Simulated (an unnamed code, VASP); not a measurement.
Cr in VASP and in the unnamed code

```
CELL_PARAMETERS angstrom
2.87057 0.00000 0.00000
0.00000 2.87057 0.00000
0.00000 0.00000 2.78366
ATOMIC_POSITIONS crystal
Cr 0.00000 0.00000 0.00000
Cr 0.50000 0.50000 0.50000
```

Change from the starting cell: biaxial strain in the a-b plane, c and atoms relaxed: +2.0 %.

Alike in both runs: functional PBEsol; k mesh 14 × 14 × 14; occupations gaussian, width 0.1 eV; no spin polarisation.

The unnamed code relaxed the structure, and its values are those at the end. VASP's run is a single point on that final structure, the one shown.

|  | VASP | unnamed code |
| --- | --- | --- |
| version | VASP 6.6.1 | unnamed code |
| potentials or method | VASP PAW PBE potentials, release 64 (Cr_pv) | scalar-relativistic, plane waves, PAW |
| plane-wave cutoff (eV) | 520 | 420 |
| valence electrons in the cell | 24 | 28 |

The unnamed code gave:

```
gap on the k mesh at the Fermi level (eV) : none
pressure (GPa)                            : -7.4
```

Question: What did VASP give for the same quantities?

Answer: gap on the k mesh at the Fermi level (eV): none; pressure (GPa): -8.0.

A gap of «none» marks a metal or a gap that the smearing closes. The two sets of potentials don't hold the same shells in valence.

Caveats: the PAW data sets were made with another functional, which shifts forces and pressure a little (VASP); the run has no spin polarisation. Spin polarisation is off, so any magnetic state and its effect on volume and gap are missing.

Time and hardware:

- unnamed code: 47 s of wall time on 1 thread (processor not recorded), started by `dft run input.yaml --threads 1 --pin off --max-ram 1331MiB --backend cpu --events-out ev --progress --plain --runs-dir out`.

Each time is that of a single run on a shared host, so it is rough. The unnamed code's time covers its whole relaxation, of 4 steps. The unnamed code was a development build.
